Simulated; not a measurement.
Runs of the program on TiNi. The structure is cubic, space group Pm-3m (No. 221). The conventional cell has a = 2.988 Å, b = 2.988 Å, c = 2.988 Å, α = 90.00°, β = 90.00°, γ = 90.00°. Ni (site symmetry m-3m) is surrounded by 8 Ti at 2.59 Å. Ti (site symmetry m-3m) is surrounded by 8 Ni at 2.59 Å. The cell comes from a database or a generator and needn't be the stable form of this composition.

```tsv
task	level	cell	k mesh	cutoff (eV)	pressure (GPa)	moment (μB)	relaxed volume (Å³/atom)
relaxation of cell and atoms	LDA	relaxed	7 × 7 × 7	-	0.0	0.00	12.66
elastic constants	LDA	as given	7 × 7 × 7	296	(a)	0.00	-
relaxation of cell and atoms	revPBE+D4	relaxed	9 × 9 × 9	-	0.0	0.00	13.41
relaxation of cell and atoms	BLYP	relaxed	7 × 7 × 7	-	0.0	0.00	(b)
relaxation of cell and atoms	PBEsol	relaxed	9 × 9 × 9	-	0.0	0.00	13.10
```

Alike in all rows: potentials or basis all-electron LAPW, scalar-relativistic; spin collinear, ferromagnetic start; smearing fermi-dirac 0.05 eV; basis error allowed 0.001 eV/atom.

**Question.** Fill in the values left out.

**Answer.** (a) -8.9; (b) 14.10.

Caveats: the starting moments weren't kept (some runs); the k mesh is thin for a metal, which can move the energy by tens of meV per atom (some runs); a metal's response needs a denser mesh (some runs); the cell is more than 3 GPa from zero pressure, which shifts response properties (some runs); the program listed the state as in doubt (some runs); elastic constants of metals need much finer meshes, so these are rough (some runs).

Runs at the PBE level aren't shown here.

Wall time of the runs with 2 atoms in the input: LDA cell relaxation, 21 s; BLYP cell relaxation, 26 s; PBEsol cell relaxation, 33 s; revPBE+D4 cell relaxation, 38 s; LDA elastic-constant run, 45 s. They ran on 2 threads of Arm Neoverse V1. Launch command: `dft run input.yaml --threads 2 --pin off --max-ram 6144MiB --backend cpu --events-out ev --progress --plain --runs-dir out`. Each time covers all that its run computed. The hosts were shared, and the program was a development build.
